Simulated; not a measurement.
CF2 on the (100) surface of TaN, space group Fm-3m (No. 225) (top face towards +c; held atoms: 1, 2, 3, 4, 5, 6, 7, 8), one molecule per 38.5 Å². Starting structure (open bond down, lowest atom C over a hollow N-N site; the molecule's atoms stand last):

```
CELL_PARAMETERS angstrom
6.20149 0.00000 0.00000
0.00000 6.20149 0.00000
0.00000 0.00000 23.17951
ATOMIC_POSITIONS crystal
Ta 0.50000 0.50000 0.34513
Ta 0.50000 0.00000 0.34513
Ta 0.00000 0.50000 0.34513
Ta 0.00000 0.00000 0.34513
N 0.25000 0.25000 0.34513
N 0.25000 0.75000 0.34513
N 0.75000 0.25000 0.34513
N 0.75000 0.75000 0.34513
Ta 0.75000 0.75000 0.44272
Ta 0.75000 0.25000 0.44272
Ta 0.25000 0.75000 0.44272
Ta 0.25000 0.25000 0.44272
N 0.50000 0.50000 0.43811
N 0.50000 0.00000 0.43811
N 0.00000 0.50000 0.43811
N 0.00000 0.00000 0.43811
Ta 0.00000 0.00000 0.53116
Ta 0.00000 0.50000 0.53116
Ta 0.50000 0.00000 0.53116
Ta 0.50000 0.50000 0.53116
N 0.75000 0.75000 0.54472
N 0.75000 0.25000 0.54472
N 0.25000 0.75000 0.54472
N 0.25000 0.25000 0.54472
C 0.25000 0.50000 0.61978
F 0.38703 0.39940 0.65405
F 0.11297 0.60060 0.65405
```

Method: DFT PBE+D3(BJ), scalar-relativistic, plane waves, PAW. Settings: cutoff 420 eV, Γ-centred mesh 3×3×1 on the computed 27-atom cell, Gaussian smearing of 0.10 eV; no spin polarisation. A dipole correction removes the field between periodic images along c.

E_ads is per molecule, from the clean relaxed slab and the free relaxed molecule; negative means bound; no zero-point or thermal terms, forces under 0.04 eV/Å, and the free molecule is spin-polarised where open-shell. Heights count from the highest slab atom.

Problem. What does it relax to?

Solution. E_ads = -2.66 eV; the molecule stays whole. Final structure after 12 steps:

```yaml
crystal:
  lattice:
    - [6.20149, 0.00000, 0.00000]
    - [0.00000, 6.20149, 0.00000]
    - [0.00000, 0.00000, 23.17951]
  atoms:
    - { symbol: Ta, position: [0.50000, 0.50000, 0.34513] }
    - { symbol: Ta, position: [0.50000, 0.00000, 0.34513] }
    - { symbol: Ta, position: [0.00000, 0.50000, 0.34513] }
    - { symbol: Ta, position: [0.00000, 0.00000, 0.34513] }
    - { symbol: N, position: [0.25000, 0.25000, 0.34513] }
    - { symbol: N, position: [0.25000, 0.75000, 0.34513] }
    - { symbol: N, position: [0.75000, 0.25000, 0.34513] }
    - { symbol: N, position: [0.75000, 0.75000, 0.34513] }
    - { symbol: Ta, position: [0.74922, 0.76826, 0.44253] }
    - { symbol: Ta, position: [0.75078, 0.23174, 0.44253] }
    - { symbol: Ta, position: [0.25115, 0.72112, 0.43764] }
    - { symbol: Ta, position: [0.24885, 0.27888, 0.43764] }
    - { symbol: N, position: [0.52754, 0.49831, 0.43684] }
    - { symbol: N, position: [0.47312, 0.00169, 0.43653] }
    - { symbol: N, position: [0.97246, 0.50169, 0.43684] }
    - { symbol: N, position: [0.02688, 0.99831, 0.43653] }
    - { symbol: Ta, position: [0.98714, 0.00047, 0.52721] }
    - { symbol: Ta, position: [0.01216, 0.49999, 0.53731] }
    - { symbol: Ta, position: [0.51286, 0.99953, 0.52721] }
    - { symbol: Ta, position: [0.48784, 0.50001, 0.53731] }
    - { symbol: N, position: [0.75023, 0.74364, 0.54504] }
    - { symbol: N, position: [0.74977, 0.25636, 0.54504] }
    - { symbol: N, position: [0.24984, 0.76708, 0.53133] }
    - { symbol: N, position: [0.25016, 0.23292, 0.53133] }
    - { symbol: C, position: [0.25000, 0.50000, 0.61332] }
    - { symbol: F, position: [0.24976, 0.32282, 0.64984] }
    - { symbol: F, position: [0.25024, 0.67718, 0.64984] }
```

Each end is the local minimum that its start leads to.

The reference crystal is the rock-salt form of TaN, which isn't its usual structure.

Wall times, where recorded: PBE+D3(BJ) cell relaxation (2 atoms), 6.8 s; PBE+D3(BJ) single point (3 runs, 3 to 27 atoms), 3.5 to 28 s each; PBE+D3(BJ) relaxation (3 runs, 24 to 27 atoms), 57 s to 5.9 min each. They ran on 4 threads of Arm Neoverse V1 or Intel Xeon at 2.7 GHz. Launch command: `dft run input.yaml --threads 4 --pin off --max-ram 10240MiB --backend cpu --events-out ev --progress --plain --runs-dir out`. Each time covers all that its run computed. The hosts were shared with other jobs. The program was a development build.
